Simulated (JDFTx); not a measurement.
CSO:

```xyz
3
Lattice="3.2940 1.9018 2.0235 -3.2940 1.9018 2.0235 0.0000 -3.8036 2.0235" Properties=species:S:1:pos:R:3 pbc="T T T"
S     0.0000    0.0000    3.2842
O     0.0000    0.0000    6.0189
C     0.0000    0.0000    4.8425
```

The cell comes from a database or a generator and needn't be the stable form of this composition.

```yaml
Program: JDFTx 1.7.0 (patched build)
Task: single point
Functional: PBEsol
Potentials_or_basis: PseudoDojo-SR-PBEsol-0.4.1-standard with smoothed tails
Cutoff: 1143 eV
Density_cutoff: 9143 eV
k_mesh: 7 × 7 × 7
Occupations: fermi-dirac, width 0.05 eV
Spin: no spin polarisation
```

On this cell: pressure -0.7 GPa; largest force 1.052 eV/Å; band gap on the k mesh 4.90 eV, indirect (least direct gap 5.03 eV).

The same run follows on a disturbed copy (atoms moved at random, drawn with an rms of 0.05 Å):

```
S O C
1.0
     3.29399    1.90179    2.02352
    -3.29399    1.90179    2.02352
     0.00000   -3.80357    2.02352
S O C
1 1 1
Direct
  0.53721 0.54183 0.53875
  0.98830 0.99803 0.99781
  0.80369 0.80745 0.79619
```

Q: What changes?

A: The energy moves by +10.7 meV/atom; pressure -2.2 GPa; largest force 1.518 eV/Å; band gap on the k mesh 4.66 eV, indirect (least direct gap 4.79 eV).

Forces on the atoms (eV/Å):
```
S    0.043  0.184  1.506
O    0.066  0.224 -0.447
C   -0.109 -0.408 -1.060
```

Stress tensor (GPa, compression positive):
```
-0.07 -0.01  0.01
-0.01 -0.10 -0.05
 0.01 -0.05 -6.29
```

Caveats: an odd mesh through Γ misses points on the zone boundary, where band edges often lie; forces of over 1 eV/Å show positions far from the minimum, so gaps and moduli don't describe the material at rest (some runs).

Cost: of two timed runs behind this (PBEsol single point; inputs of 3 atoms), the shorter took 3.7 min of wall time and the longer 14 min, on one thread of Arm Neoverse V2. Launch command: `jdftx -c 1 -i CSO.in -o CSO.out`. The hosts were shared with other jobs.
